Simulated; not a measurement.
Runs of the program on GaP. Symmetry: F-43m, No. 216, cubic system. The conventional cell has a = 5.451 Å, b = 5.451 Å, c = 5.451 Å, α = 90.00°, β = 90.00°, γ = 90.00°. Ga (site symmetry -43m) is surrounded by 4 P at 2.36 Å. P (site symmetry -43m) is surrounded by 4 Ga at 2.36 Å.

```tsv
task	level	potentials or basis	cell	k mesh	cutoff (eV)	basis error allowed	gap on the mesh (eV)	pressure (GPa)
single point	PBE	all-electron PAW datasets made for the crystal	as given	6 × 6 × 6	240	-	1.65	2.5
single point	PBE	all-electron LAPW, scalar-relativistic	as given	8 × 8 × 8	278	0.001 eV/atom	1.64	2.5
band structure	r2SCAN	all-electron LAPW, scalar-relativistic	as given	8 × 8 × 8	278	0.001 eV/atom	(b)	(c)
single point	HSE06	all-electron PAW datasets made for the crystal	as given	6 × 6 × 6	270	-	(a)	0.7
single point	PBE0	all-electron PAW datasets made for the crystal	as given	6 × 6 × 6	270	-	2.96	0.5
single point	PBE	all-electron LAPW, scalar-relativistic	atoms moved at random, drawn with an rms of 0.05 Å	8 × 8 × 8	293	0.001 eV/atom	1.45	2.6
```

Alike in all rows: no spin polarisation; smearing fermi-dirac 0.05 eV.

Question: Fill in the values left out.

Answer: (a) 2.29; (b) 1.90; (c) 0.1.

A k mesh can miss the band edges, and the runs leave out spin-orbit coupling on Ga.

The runs don't all hold the same shells in valence.

Wall times with 2 atoms in the input: PBE single point (3 runs), 3 s to 2.6 min each; r2SCAN band structure, 19 s; HSE06 single point, 1.7 min; PBE0 single point, 1.8 min. They ran on one thread of various AMD EPYC and Arm Neoverse processors. Each time covers all that its run computed. The hosts were shared, so the times are rough. The program was a development build.
